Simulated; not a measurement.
Clean, relaxed (001) surface of NbAs, space group I4_1md (No. 109) (top face towards +c; atoms held fixed, by place in the list: 1, 2, 3, 4):

```
CELL_PARAMETERS angstrom
3.43931 0.00000 0.00000
0.00000 3.43931 0.00000
0.00000 0.00000 26.63950
ATOMIC_POSITIONS crystal
As 0.00000 0.00000 0.31908
Nb 0.50000 0.50000 0.35454
As 0.50000 0.00000 0.42787
Nb 0.00000 0.50000 0.46333
As 0.50000 0.50000 0.53643
Nb 0.00000 0.00000 0.57229
As 0.00000 0.50000 0.64626
Nb 0.50000 0.00000 0.67624
```

The calculation used DFT PBEsol, scalar-relativistic, plane waves, PAW. Cutoff 420 eV; k points 8×8×1 on the computed 8-atom cell (Γ-centred); Gaussian smearing, width 0.10 eV; no spin polarisation. A dipole correction removes the field between periodic images along c.

E_ads counts from the clean slab and the free adsorbate (spin-polarised where it has unpaired electrons); negative means bound. With the adsorbate the cell is lengthened along c to keep the vacuum.

Q: CO is put at the top (Nb) at (0.50, 0.00) site, one adsorbate per 11.8 Å². What structure does it relax to?

A: E_ads = -1.90 eV. Contacts: C–Nb 2.12 Å. Bonds within the adsorbate: C–O 1.15 Å.

```
CELL_PARAMETERS angstrom
3.43931 0.00000 0.00000
0.00000 3.43931 0.00000
0.00000 0.00000 29.78950
ATOMIC_POSITIONS crystal
As 0.00000 0.00000 0.28534
Nb 0.50000 0.50000 0.31705
As 0.50000 0.00000 0.38263
Nb 0.00000 0.50000 0.41434
As 0.50000 0.50000 0.47991
Nb 0.00000 0.00000 0.51098
As 0.00000 0.50000 0.57799
Nb 0.50000 0.00000 0.60549
C 0.50000 0.00000 0.67674
O 0.50000 0.00000 0.71536
```

Each end is the local minimum or symmetric point that its start leads to.

Timing: 4 of the runs behind this (PBEsol relaxation; inputs of 2 to 10 atoms) took 42 s to 3.9 min of wall time each, on 1 to 2 threads of Arm Neoverse V2 (where recorded). Launch command of the longest: `dft run input.yaml --threads 2 --pin off --max-ram 5120MiB --backend cpu --events-out ev --progress --plain --runs-dir out`. Some hosts were shared with other jobs. The program was a development build.
